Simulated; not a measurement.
YGe:

```
CELL_PARAMETERS angstrom
2.14128 -5.36220 0.00000
2.14128 5.36220 0.00000
0.00000 0.00000 3.95460
ATOMIC_POSITIONS crystal
Y 0.86139 0.13861 0.25000
Y 0.13861 0.86139 0.75000
Ge 0.58438 0.41562 0.25000
Ge 0.41562 0.58438 0.75000
```

The cell comes from a database or a generator and needn't be the stable form of this composition.

- Program: an electronic-structure code
- Task: single point
- Functional: PBE
- Potentials or basis: built-in PAW
- Cutoff: 420 eV (not typed: the program's choice for these potentials)
- k mesh: 7 × 7 × 7
- Occupations: fermi-dirac, width 0.05 eV
- Spin: no spin polarisation

On this cell: pressure 0.7 GPa; largest force 0.074 eV/Å; band gap on the k mesh none (metal or under the smearing width).

The same run follows on a disturbed copy (atoms moved at random, drawn with an rms of 0.05 Å):

```
CELL_PARAMETERS angstrom
2.14128 -5.36220 0.00000
2.14128 5.36220 0.00000
0.00000 0.00000 3.95460
ATOMIC_POSITIONS crystal
Y 0.86137 0.13592 0.24366
Y 0.13431 0.86292 0.75420
Ge 0.57614 0.41653 0.25657
Ge 0.42081 0.58766 0.74477
```

**Question.** What changes?

**Answer.** The energy (extrapolated to zero smearing) moves by +7.5 meV/atom; pressure 0.9 GPa; largest force 0.507 eV/Å; band gap on the k mesh none (metal or under the smearing width).

Forces in eV/Å, atoms in the order of the input:
```
Y    0.105  0.327  0.127
Y   -0.016 -0.246 -0.063
Ge   0.048 -0.469 -0.188
Ge  -0.138  0.388  0.124
```

Stress tensor (GPa, compression positive):
```
0.76 0.10 0.00
0.10 0.82 0.40
0.00 0.40 1.13
```

Timing: of two timed runs behind this (PBE single point; inputs of 4 atoms), the shorter took 4.9 s of wall time and the longer 22 s, on 2 threads of Arm Neoverse V1. Launch command: `dft run input.yaml --threads 2 --pin off --max-ram 5120MiB --backend cpu --events-out ev --progress --plain --runs-dir out`. The hosts were shared, so the times are rough. The program was a development build.
